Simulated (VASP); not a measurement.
# PtSe2 in VASP: notebook, part 2 of 2

VASP 6.6.1.

### Step 3. Relaxation of cell and atoms, PBE+D3(BJ)

This run uses another cell than the first one, of 36.24 Å³/atom, 1.014 times its volume.

INCAR

```
  PREC = Accurate
  ENCUT = 600
  EDIFF = 1E-7
  ISMEAR = 0
  SIGMA = 0.03
  LREAL = F
  LASPH = T
  NELM = 80
  ALGO = Normal
  ISIF = 3
  LWAVE = F
  LCHARG = F
  GGA = PE
  IVDW = 12
  IBRION = 2
  NSW = 90
  EDIFFG = -0.005
  LATTICE_CONSTRAINTS = .TRUE. .TRUE. .FALSE.
  KPAR = 4
```

KPOINTS

```
regular mesh
0
Gamma
  9 9 1
```

POSCAR

```
PtSe2                                   
1.0
    3.7496855849      0.0000000000      0.0000000000
   -1.8748427925      3.2473229690      0.0000000000
    0.0000000000      0.0000000000     35.7170000000
  Se              Pt            
     8     4
Direct
     0.6666666699999979    0.3333333300000021    0.2575440991351267
     0.3333333300000021    0.6666666699999979    0.3302187532180956
     0.6666666699999979    0.3333333300000021    0.3953450855495583
     0.3333333300000021    0.6666666699999979    0.4678383182203616
     0.6666666699999979    0.3333333300000021    0.5321616817796383
     0.3333333300000021    0.6666666699999979    0.6046549144504415
     0.6666666699999979    0.3333333300000021    0.6697812467819048
     0.3333333300000021    0.6666666699999979    0.7424559008648730
     0.0000000000000000    0.0000000000000000    0.2943484926984923
     0.0000000000000000    0.0000000000000000    0.4316112116262178
     0.0000000000000000    0.0000000000000000    0.5683887883737822
     0.0000000000000000    0.0000000000000000    0.7056515073015077
```

Potentials or basis: VASP PAW PBE potentials, release 64 (Se, Pt).

Launch:

```sh
cat potpaw_PBE.64/Se/POTCAR potpaw_PBE.64/Pt/POTCAR > POTCAR
mpirun -np 4 vasp_std > vasp.out
```

It took 18 min on 4 MPI ranks of Intel Xeon 6975P-C (Granite Rapids), shared host; peak memory 0.82 GiB.

Results (log left out):

```yaml
Free_energy: -62.1137 eV
Relaxed_volume: 36.26 Å³/atom
Relaxed_cell: a = 3.751 Å, b = 3.751 Å, c = 35.717 Å, α = 90.00°, β = 90.00°, γ = 120.00°
Space_group_after_relaxing_to_0.05_Å: P-3m1 (No. 164)
Energy_gained_by_relaxing: 0.1 meV/atom
Ionic_steps: 29
Largest_force_after_relaxing: 0.005 eV/Å
Band_gap_on_the_k_mesh: none (metal or under the smearing width)
Dispersion_energy_per_atom: -0.436 eV
```

Forces in eV/Å, atoms in the order of the input:
```
Se   0.000  0.000  0.003
Se   0.000  0.000  0.003
Se   0.000  0.000 -0.001
Se   0.000  0.000  0.005
Se   0.000  0.000 -0.005
Se   0.000  0.000  0.001
Se   0.000  0.000 -0.003
Se   0.000  0.000 -0.003
Pt   0.000  0.000  0.004
Pt   0.000  0.000  0.004
Pt   0.000  0.000 -0.004
Pt   0.000  0.000 -0.004
```

The path:
```csv
step,energy change (eV),largest force (eV/Å),pressure (GPa),volume (Å³)
1,0.0000,0.0097,-0.04,434.91
2,0.0000,0.0072,-0.04,434.91
3,-0.0001,0.0187,-0.03,434.92
4,-0.0001,0.0181,-0.03,434.93
5,-0.0001,0.0166,-0.04,434.97
6,-0.0001,0.0135,-0.05,435.04
7,-0.0002,0.0131,-0.06,435.18
8,-0.0002,0.0253,-0.09,435.47
9,-0.0002,0.0169,-0.07,435.27
10,-0.0002,0.0179,-0.06,435.24
11,-0.0003,0.0224,-0.04,435.17
12,-0.0003,0.0314,0.00,435.01
13,-0.0004,0.0275,-0.01,435.04
14,-0.0004,0.0184,-0.01,435.10
15,-0.0004,0.0168,-0.03,435.21
16,-0.0005,0.0113,-0.02,435.14
17,-0.0005,0.0087,-0.03,435.18
18,-0.0005,0.0084,-0.05,435.26
19,-0.0005,0.0091,-0.05,435.24
20,-0.0005,0.0109,-0.04,435.18
21,-0.0005,0.0145,-0.03,435.06
22,-0.0005,0.0160,-0.03,435.01
23,-0.0006,0.0121,-0.03,435.01
24,-0.0006,0.0102,-0.02,435.00
25,-0.0006,0.0098,-0.03,435.08
26,-0.0006,0.0107,-0.04,435.23
27,-0.0007,0.0054,-0.02,435.17
28,-0.0007,0.0054,-0.02,435.17
29,-0.0007,0.0049,-0.02,435.18
```

Final structure:
```cif
data_structure
_symmetry_space_group_name_H-M 'P 1'
_symmetry_Int_Tables_number 1
_cell_length_a 3.7509
_cell_length_b 3.7509
_cell_length_c 35.7170
_cell_angle_alpha 90.000
_cell_angle_beta 90.000
_cell_angle_gamma 120.000
_cell_volume 435.18
loop_
_atom_site_label
_atom_site_type_symbol
_atom_site_fract_x
_atom_site_fract_y
_atom_site_fract_z
_atom_site_occupancy
Se1 Se 0.66667 0.33333 0.25804 1
Se2 Se 0.33333 0.66667 0.33065 1
Se3 Se 0.66667 0.33333 0.39567 1
Se4 Se 0.33333 0.66667 0.46808 1
Se5 Se 0.66667 0.33333 0.53192 1
Se6 Se 0.33333 0.66667 0.60433 1
Se7 Se 0.66667 0.33333 0.66935 1
Se8 Se 0.33333 0.66667 0.74196 1
Pt1 Pt 0.00000 0.00000 0.29480 1
Pt2 Pt 0.00000 0.00000 0.43189 1
Pt3 Pt 0.00000 0.00000 0.56811 1
Pt4 Pt 0.00000 0.00000 0.70520 1
```

Levels at points of the mesh, in eV from the Fermi level:
```
           k point  band 42  band 43  band 44  band 45  band 46  band 47
(0.00, 0.00, 0.00)    -1.09    -0.56     0.24     1.16     1.16     1.54
```
